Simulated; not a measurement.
LuPd3:

```
Lu Pd
1.0
     4.02900    0.00000    0.00000
     0.00000    4.02900    0.00000
     0.00000    0.00000    4.02900
Lu Pd
1 3
Direct
  0.00000 0.00000 0.00000
  0.50000 0.50000 0.00000
  0.50000 0.00000 0.50000
  0.00000 0.50000 0.50000
```

```yaml
Program: an electronic-structure code
Task: single point
Functional: PBE
Potentials_or_basis: built-in PAW
Cutoff: "420 eV (not typed: the program's choice for these potentials)"
k_mesh: 7 × 7 × 7
Occupations: fermi-dirac, width 0.05 eV
Spin: no spin polarisation
```

On this cell: pressure 6.7 GPa; largest force zero by symmetry; band gap on the k mesh none (metal or under the smearing width).

The same run follows on a disturbed copy (atoms moved at random, drawn with an rms of 0.05 Å):

```
CELL_PARAMETERS angstrom
4.02900 0.00000 0.00000
0.00000 4.02900 0.00000
0.00000 0.00000 4.02900
ATOMIC_POSITIONS crystal
Lu 0.00195 0.99716 0.00626
Pd 0.49577 0.50671 0.00169
Pd 0.50921 0.99387 0.50684
Pd 0.00449 0.51407 0.49482
```

Task: What does the disturbed cell give?

Result: The energy (extrapolated to zero smearing) moves by +10.2 meV/atom; pressure 7.1 GPa; largest force 0.635 eV/Å; band gap on the k mesh none (metal or under the smearing width).

Forces on the atoms (eV/Å):
```
Lu   0.014  0.423 -0.169
Pd   0.229 -0.334 -0.029
Pd  -0.190  0.476 -0.088
Pd  -0.053 -0.565  0.286
```

Stress tensor (GPa, compression positive):
```
 7.11 -0.16 -0.10
-0.16  7.08 -0.19
-0.10 -0.19  7.09
```

Time and hardware: of two timed runs behind this (PBE single point; inputs of 4 atoms), the shorter took 3.2 s of wall time and the longer 40 s, on one thread of Intel Xeon at 2.3 GHz. Launch command: `dft run input.yaml --threads 1 --pin off --max-ram 3584MiB --backend cpu --events-out ev --progress --plain --runs-dir out`. The hosts were shared, and the program was a development build.
